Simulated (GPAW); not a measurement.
Crystal: Ti.

```
Ti
1.0
     2.95000    0.00000    0.00000
    -1.47500    2.55477    0.00000
     0.00000    0.00000    4.68000
Ti
2
Direct
  0.66667 0.33333 0.75000
  0.33333 0.66667 0.25000
```

- Program: GPAW 26.7.0
- Task: relaxation of cell and atoms
- Functional: PBEsol
- Potentials or basis: PAW data sets generated in the run's folder for this functional
- Cutoff: 600 eV
- Basis: pw
- k mesh: 8 × 8 × 4
- Occupations: fermi-dirac, width 0.05 eV
- Spin: no spin polarisation

At the start: pressure -6.4 GPa; volume 17.64 Å³/atom.

How do energy, volume and symmetry change on relaxing?

Over 7 steps the energy falls by 16.0 meV/atom and the volume is 16.65 Å³/atom (-5.6 %); space group P6_3/mmc (No. 194, to 0.05 Å).

The path:
| step | energy change (eV) | largest force (eV/Å) | pressure (GPa) | volume (Å³) |
| --- | --- | --- | --- | --- |
| 1 | 0.0000 | 0.0000 | -6.41 | 35.27 |
| 2 | -0.0159 | 0.0000 | -4.88 | 34.74 |
| 3 | -0.0309 | 0.0001 | 0.31 | 33.20 |
| 4 | -0.0314 | 0.0000 | 0.01 | 33.28 |
| 5 | -0.0316 | 0.0000 | -0.05 | 33.29 |
| 6 | -0.0320 | 0.0000 | -0.11 | 33.31 |
| 7 | -0.0319 | 0.0000 | -0.05 | 33.30 |

Final structure:
```
CELL_PARAMETERS angstrom
2.90167 0.00000 0.00000
-1.45083 2.51292 0.00000
0.00000 0.00000 4.56626
ATOMIC_POSITIONS crystal
Ti 0.66667 0.33333 0.75000
Ti 0.33333 0.66667 0.25000
```

Caveat: the real-space grid changes only in steps as the cell moves.

Timing: the PBEsol cell relaxation behind this (2 atoms in its input) took 4 min of wall time on one thread of Intel Xeon at 2.5 GHz (Skylake/Cascade Lake). The host was shared with other jobs.
